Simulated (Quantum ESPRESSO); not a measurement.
Runs of Quantum ESPRESSO 7.5 on YAs. It takes space group Fm-3m (No. 225, cubic). The conventional cell has a = 5.810 Å, b = 5.810 Å, c = 5.810 Å, α = 90.00°, β = 90.00°, γ = 90.00°. Around Y (site symmetry m-3m) lie 6 As at 2.90 Å. As (site symmetry m-3m) is surrounded by 6 Y at 2.90 Å. 

```tsv
task	level	potentials or basis	spin	cell	k mesh	cutoff (eV)	gap on the mesh (eV)	pressure (GPa)
band structure	vdW-DF2	PseudoDojo 0.4.1 SR PBE standard	off	as given	8 × 8 × 8	1143	none	(a)
single point	PBE	SSSP 1.3 efficiency PBE	off	as given	8 × 8 × 8	748	none	0.6
single point	PBE	SSSP 1.3 efficiency PBE	off	atoms moved at random, drawn with an rms of 0.05 Å	8 × 8 × 8	748	none	0.6
band structure	PBEsol	PseudoDojo 0.4.1 SR PBEsol standard	off	as given	8 × 8 × 8	1143	none	-2.5
```

Alike in all rows: smearing fermi-dirac 0.05 eV.

Task: Fill in the values left out.

Result: (a) 5.2.

Caveats: the potentials were made for another functional, which shifts forces and pressure (some runs).

A k mesh can miss the band edges, and the runs leave out spin-orbit coupling on As, Y.

A gap of «none» marks a metal or a gap under the smearing width.

The runs don't all hold the same shells in valence.

Timing: 4 timed runs behind this (inputs of 2 atoms) needed 22 s to 4.1 min of wall time each, on one thread of Arm Neoverse V2 or Intel Xeon Platinum 8259CL (Skylake/Cascade Lake). The hosts were shared, so the times are rough.
